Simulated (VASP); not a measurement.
## CsBr: single point with LDA

The system is CsBr.

```
Cs Br
1.0
     4.60745    0.00000    0.00000
     0.00000    3.96455    0.00000
     0.00000    0.00000    4.28600
Cs Br
1 1
Direct
  0.00000 0.00000 0.00000
  0.50000 0.50000 0.50000
```

The cell isn't the ideal one: strain +0.0750 x Voigt [1, -1, 0, 0, 0, 0], atoms carried along.

```yaml
Program: VASP 6.6.1
Task: single point
Functional: LDA
Potentials_or_basis: VASP PAW LDA potentials, release 64 (Cs_sv, Br)
Cutoff: 520 eV
k_mesh: 6 × 6 × 6
Occupations: gaussian, width 0.05 eV
Spin: no spin polarisation
```

```json
{
  "Pressure": "-1.6 GPa",
  "Band gap on the k mesh": "3.61 eV, indirect (least direct gap 3.62 eV)"
}
```

Stress tensor (GPa, compression positive):
```
-3.30  0.00  0.00
 0.00  0.22  0.00
 0.00  0.00 -1.64
```

Levels at points of the mesh, in eV from the valence-band top:
```tsv
k point	band 4	band 5	band 6	band 7	band 8	band 9	band 10	band 11	band 12	band 13
(0.00, 0.00, 0.00)	-6.78	-6.55	-0.60	-0.38	-0.02	3.61	4.18	4.47	8.02	8.82
(0.50, 0.00, 0.00)	-6.70	-6.49	-1.75	-0.66	-0.18	5.01	6.11	6.89	7.98	8.78
(0.00, 0.50, 0.00)	-6.69	-6.60	-1.85	-0.85	-0.50	5.48	7.14	7.24	7.67	7.68
(0.50, 0.50, 0.00)	-7.14	-6.57	-1.14	-0.85	-0.34	4.60	4.80	6.33	6.97	9.71
(0.00, 0.00, 0.50)	-6.76	-6.46	-1.78	-0.96	-0.13	5.13	6.85	6.95	7.98	8.29
(0.50, 0.00, 0.50)	-7.25	-6.43	-0.97	-0.86	0.00	4.43	5.35	7.34	7.63	9.41
(0.00, 0.50, 0.50)	-7.30	-6.62	-1.14	-0.95	-0.59	4.31	4.79	5.87	6.20	10.69
(0.50, 0.50, 0.50)	-7.17	-6.95	-1.70	-1.56	-1.52	6.95	7.57	8.06	8.29	8.47
```

Wall time 43 s on 1 thread of Intel(R) Xeon(R) Platinum 8488C (Sapphire Rapids), with other jobs on the host, peak memory 0.2 GiB.

Caveat: spin-orbit coupling is left out, which moves the levels of the heavy elements. A k mesh can miss the band edges.
